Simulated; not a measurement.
## Stress against strain in BeSe

```xyz
2
Lattice="0.0000 2.5350 2.5350 2.5350 0.0000 2.5350 2.5350 2.5350 0.0000" Properties=species:S:1:pos:R:3 pbc="T T T"
Be    0.0000    0.0000    0.0000
Se    3.8025    3.8025    3.8025
```

Atoms are numbered in the order listed.

The cell is COD entry 9008837, as deposited and not checked against the literature; nothing was relaxed. It differs from other determinations.

Computed with an electronic-structure code, DFT, LDA, all-electron LAPW, scalar-relativistic.

Settings: a Γ-centred 10×10×10 k mesh, Fermi–Dirac smearing of 0.02 eV, basis error target 1 meV/atom, no spin polarisation.

The strain is applied along the Cartesian axes of the cell as listed (the other components stay zero). Fractional coordinates are held (clamped ions).

σ is the change of stress from the unstrained cell, whose pressure is 0.58 GPa (positive in compression); in σ tension is positive, so slopes are stress–strain coefficients at that pressure.

Only quantities that a quadratic follows smoothly over the whole series are listed; rougher ones are left out.

```tsv
εzz	σzz (GPa)	σxx (GPa)
-0.0200	-2.88	-1.27
-0.0100	-1.42	-0.61
0.0000	0.00	0.00
0.0200	2.75	1.09
```

(1) Fit the series and read off the stiffness at zero strain.

(2) One run, at εzz = 0.0100, is withheld. Predict its row.

## Answers

(1) Least-squares fits y = p0 + p1 x + p2 x² to the rows give σzz (GPa): p1 = 141, p2 = -170; σxx (GPa): p1 = 59, p2 = -230. So C11 = 141 GPa and C12 = 59 GPa, which gives B = (C11 + 2 C12)/3 = 86 GPa.

(2) The fits give 1.39, 0.57; the run gave 1.39, 0.57.

Run times: 5 timed runs behind this (inputs of 2 atoms) needed 8.5 to 14 s of wall time each (median 13 s), on one thread of Intel Xeon Platinum 8488C (Sapphire Rapids). Launch command: `dft run input.yaml --threads 1 --pin off --max-ram 3072MiB --backend cpu --events-out ev --progress --plain --runs-dir out`. The hosts were shared, so the times are rough. The program was a development build.
